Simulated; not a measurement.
The system is MgO2.

```
Mg O
1.0
     1.60476    0.92651    3.49398
    -1.60476    0.92651    3.49398
     0.00000   -1.85302    3.49398
Mg O
1 2
Direct
  0.00000 0.00000 0.00000
  0.57121 0.57121 0.57121
  0.42879 0.42879 0.42879
```

The cell comes from a database or a generator and needn't be the stable form of this composition.

```yaml
Program: an electronic-structure code
Task: relaxation of cell and atoms
Functional: PBEsol
Potentials_or_basis: all-electron LAPW, scalar-relativistic
Basis_error_allowed: 0.002 eV/atom
k_mesh: 10 × 10 × 10
Occupations: fermi-dirac, width 0.05 eV
Spin: no spin polarisation
```

At the start: volume 10.39 Å³/atom.

Q: How do energy, volume and symmetry change on relaxing?

A: Over 5 steps the energy falls by 6.0 meV/atom and the volume is 10.02 Å³/atom (-3.6 %); space group R-3m (No. 166, to 0.05 Å).

The path:
| step | energy change (eV) | largest force (eV/Å) | volume (Å³) |
| --- | --- | --- | --- |
| 1 | 0.0000 | 0.2999 | 31.17 |
| 2 | -0.0123 | 0.1591 | 30.67 |
| 3 | -0.0179 | 0.0184 | 30.00 |
| 4 | -0.0179 | 0.0017 | 30.05 |
| 5 | -0.0179 | 0.0017 | 30.05 |

Final structure:
```yaml
crystal:
  lattice:
    - [1.58379, 0.91440, 3.45775]
    - [-1.58379, 0.91440, 3.45775]
    - [0.00000, -1.82880, 3.45775]
  atoms:
    - { symbol: Mg, position: [0.00000, 0.00000, 0.00000] }
    - { symbol: O, position: [0.57086, 0.57086, 0.57086] }
    - { symbol: O, position: [0.42914, 0.42914, 0.42914] }
```

Time and hardware: the PBEsol cell relaxation behind this (3 atoms in its input) needed 52 s of wall time on 2 threads of Intel Xeon Platinum 8259CL (Skylake/Cascade Lake), with a peak memory of 0.65 GiB. Command: `dft run input.yaml --threads 2 --pin off --max-ram 8192MiB --backend cpu --events-out ev --progress --plain --runs-dir out`. The host was shared, and the program was a development build.
